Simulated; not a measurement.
LaC2:

```
La C
1.0
    -1.96700    1.96700    3.28600
     1.96700   -1.96700    3.28600
     1.96700    1.96700   -3.28600
La C
1 2
Direct
  0.00000 0.00000 0.00000
  0.59700 0.59700 0.00000
  0.40300 0.40300 0.00000
```

```yaml
Program: an electronic-structure code
Task: relaxation of cell and atoms
Functional: PBE
Potentials_or_basis: built-in PAW
Cutoff: "420 eV (not typed: the program's choice for these potentials)"
k_mesh: 10 × 10 × 10
Occupations: fermi-dirac, width 0.05 eV
Spin: no spin polarisation
```

At the start: volume 16.95 Å³/atom.

Where does the relaxation end?

It ends after 6 steps and the volume is 17.11 Å³/atom (+0.9 %); space group I4/mmm (No. 139, to 0.05 Å).

The path:
| step | energy change (eV) | largest force (eV/Å) | volume (Å³) |
| --- | --- | --- | --- |
| 1 | 0.0000 | 1.2562 | 50.86 |
| 2 | -0.0068 | 0.3361 | 52.11 |
| 3 | -0.0127 | 0.0424 | 51.33 |
| 4 | -0.0128 | 0.0025 | 51.31 |
| 5 | -0.0128 | 0.0002 | 51.32 |
| 6 | -0.0134 | 0.0007 | 51.32 |

Final structure:
```yaml
crystal:
  lattice:
    - [-1.97515, 1.97515, 3.28874]
    - [1.97515, -1.97515, 3.28874]
    - [1.97515, 1.97515, -3.28874]
  atoms:
    - { symbol: La, position: [0.00000, 0.00000, 0.00000] }
    - { symbol: C, position: [0.59843, 0.59843, 0.00000] }
    - { symbol: C, position: [0.40157, 0.40157, 0.00000] }
```

Caveat: the plane-wave basis is chosen anew once the cell has moved, so the energies of steps on either side of that aren't comparable.

The PBE cell relaxation behind this (3 atoms in its input) took 8.6 s (wall time) on 2 threads of Intel Xeon 6975P-C (Granite Rapids), with a peak memory of 0.46 GiB. The command was `dft run input.yaml --threads 2 --pin off --max-ram 5632MiB --backend cpu --events-out ev --progress --plain --runs-dir out`. The host was shared with other jobs. The program was a development build.
